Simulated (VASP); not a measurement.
# Compounds in the rock-salt structure: X-ray absorption at a core edge

PBE, X-ray absorption, supercell core hole, VASP 6.6.1. Shell: 1s; Electrons taken from the shell: 1; Excited electron: added to the valence; Approximation: final; Cell repeated: 3 × 3 × 3. Cutoff, mesh and other numerical settings are chosen for each system.

| System | Element with the hole | Onset on the program's own scale (eV) | Main peak above the onset (eV) |
|---|---|---|---|
| ZrC | C | 283.6 | 3.8 |
| HfC | C | 284.0 | 9.7 |
| HfN | N | 397.0 | 3.0 |
| MgO | Mg | 1269.7 | 0.9 |
| NaF | F | 669.6 | 2.0 |
| NaCl | Na | 1042.1 | 3.1 |
| CaSe | Ca | 3955.6 | 4.3 |
| NaI | Na | 1041.8 | 2.1 |

## Input for NaF

INCAR:
```
GGA = PE ; PREC = Normal
ENCUT = 500 ; EDIFF = 1E-5
LREAL = Auto ; LASPH = True
ALGO = Normal ; NELM = 120
LWAVE = False ; LCHARG = False
ISMEAR = 0 ; SIGMA = 0.1
ICORELEVEL = 2 ; CLNT = 1
CLN = 1 ; CLL = 0
CLZ = 1 ; CH_LSPEC = True
CH_SIGMA = 0.3 ; CH_NEDOS = 2000
CH_AMPLIFICATION = 540.0 ; NBANDS = 570
```

KPOINTS:
```
k-points
0
Gamma
  2 2 2
```

POSCAR:
```
NaF
1.0
    0.0000000000      6.9600000000      6.9600000000
    6.9600000000      0.0000000000      6.9600000000
    6.9600000000      6.9600000000      0.0000000000
F F Na
1 26 27
Direct
    0.1666666667      0.1666666667      0.1666666667
    0.1666666667      0.1666666667      0.5000000000
    0.1666666667      0.1666666667      0.8333333333
    0.1666666667      0.5000000000      0.1666666667
    0.1666666667      0.5000000000      0.5000000000
    0.1666666667      0.5000000000      0.8333333333
    0.1666666667      0.8333333333      0.1666666667
    0.1666666667      0.8333333333      0.5000000000
    0.1666666667      0.8333333333      0.8333333333
    0.5000000000      0.1666666667      0.1666666667
    0.5000000000      0.1666666667      0.5000000000
    0.5000000000      0.1666666667      0.8333333333
    0.5000000000      0.5000000000      0.1666666667
    0.5000000000      0.5000000000      0.5000000000
    0.5000000000      0.5000000000      0.8333333333
    0.5000000000      0.8333333333      0.1666666667
    0.5000000000      0.8333333333      0.5000000000
    0.5000000000      0.8333333333      0.8333333333
    0.8333333333      0.1666666667      0.1666666667
    0.8333333333      0.1666666667      0.5000000000
    0.8333333333      0.1666666667      0.8333333333
    0.8333333333      0.5000000000      0.1666666667
    0.8333333333      0.5000000000      0.5000000000
    0.8333333333      0.5000000000      0.8333333333
    0.8333333333      0.8333333333      0.1666666667
    0.8333333333      0.8333333333      0.5000000000
    0.8333333333      0.8333333333      0.8333333333
    0.0000000000      0.0000000000      0.0000000000
    0.0000000000      0.0000000000      0.3333333333
    0.0000000000      0.0000000000      0.6666666667
    0.0000000000      0.3333333333      0.0000000000
    0.0000000000      0.3333333333      0.3333333333
    0.0000000000      0.3333333333      0.6666666667
    0.0000000000      0.6666666667      0.0000000000
    0.0000000000      0.6666666667      0.3333333333
    0.0000000000      0.6666666667      0.6666666667
    0.3333333333      0.0000000000      0.0000000000
    0.3333333333      0.0000000000      0.3333333333
    0.3333333333      0.0000000000      0.6666666667
    0.3333333333      0.3333333333      0.0000000000
    0.3333333333      0.3333333333      0.3333333333
    0.3333333333      0.3333333333      0.6666666667
    0.3333333333      0.6666666667      0.0000000000
    0.3333333333      0.6666666667      0.3333333333
    0.3333333333      0.6666666667      0.6666666667
    0.6666666667      0.0000000000      0.0000000000
    0.6666666667      0.0000000000      0.3333333333
    0.6666666667      0.0000000000      0.6666666667
    0.6666666667      0.3333333333      0.0000000000
    0.6666666667      0.3333333333      0.3333333333
    0.6666666667      0.3333333333      0.6666666667
    0.6666666667      0.6666666667      0.0000000000
    0.6666666667      0.6666666667      0.3333333333
    0.6666666667      0.6666666667      0.6666666667
```

Commands:
```
cat potpaw_PBE.64/F_GW/POTCAR potpaw_PBE.64/F_GW/POTCAR potpaw_PBE.64/Na_sv_GW/POTCAR > POTCAR
mpirun -np 4 vasp_std > vasp.out
```

Cost: 8 timed runs behind this (inputs of 54 atoms) took 2.1 to 21 min of wall time each (median 7.1 min), on 4 MPI ranks of various AMD EPYC and Intel Xeon processors. The hosts were shared with other jobs, which can slow a run.
